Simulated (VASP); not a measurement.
# Find the fault: SnO, energy to pull the layers apart

SnO, P4/nmm (no. 129), 4 atoms in the cell. PBE with D2; PAW potentials Sn_d, O (PBE set).

The run ends normally, but its results are wrong: separation energy at the given spacing 29.81 in place of 50.09 meV/Å²; stress along the normal 4.898 in place of 2.274 GPa.

The input:

INCAR:
```
PREC = Accurate
ENCUT = 520
EDIFF = 1E-7
ISMEAR = 0
SIGMA = 0.02
LREAL = F
LASPH = T
GGA_COMPAT = F
ALGO = Normal
NELM = 150
ISIF = 2
LWAVE = F
LCHARG = F
GGA = PE
IVDW = 1
KPAR = 4
VDW_RADIUS = 4.0
```

KPOINTS.step1:
```
Automatic mesh
0
Gamma
  5 5 4
  0 0 0
```

KPOINTS.step2:
```
Automatic mesh
0
Gamma
  5 5 2
  0 0 0
```

POSCAR.step1:
```
SnO
1.0
    3.8136952200      0.0000000000      0.0000000000
    0.0000000000      3.8136952200      0.0000000000
    0.0000000000      0.0000000000      4.8869133000
Sn O
2 2
Direct
    0.5000000000      0.0000000000      0.7646261400
    0.0000000000      0.5000000000      0.2353738600
    0.0000000000      0.0000000000      0.0000000000
    0.5000000000      0.5000000000      0.0000000000
```

POSCAR.step2:
```
SnO
1.0
    3.8136952200      0.0000000000      0.0000000000
    0.0000000000      3.8136952200      0.0000000000
    0.0000000000      0.0000000000     12.8869133000
Sn O
2 2
Direct
    0.5000000000      0.0000000000      0.9107426570
    0.0000000000      0.5000000000      0.0892573430
    0.0000000000      0.0000000000      0.0000000000
    0.5000000000      0.5000000000      0.0000000000
```

Commands (each step's output is kept before the next begins):
```
cat potpaw_PBE.64/Sn_d/POTCAR potpaw_PBE.64/O/POTCAR > POTCAR
cp KPOINTS.step1 KPOINTS
cp POSCAR.step1 POSCAR
mpirun -np 4 vasp_std > vasp.out
rm WAVECAR CHG
cp KPOINTS.step2 KPOINTS
cp POSCAR.step2 POSCAR
mpirun -np 4 vasp_std > vasp.out
```

## Answer

Cause: pair cutoff far too short.

Changes that mend it:
```
(all steps)
- VDW_RADIUS = 4.0
+ VDW_RADIUS = 50.0
```

The working inputs serve as the yardstick here. Their own meshes and cutoffs needn't be converged.

Time and hardware: 3 timed runs behind this (inputs of 4 atoms) took 28 s to 45 min of wall time each, on 4 MPI ranks of Intel Xeon 6975P-C (Granite Rapids). Of these: PBE+D2 relaxation, 45 min. The hosts were shared with other jobs, which can slow a run.
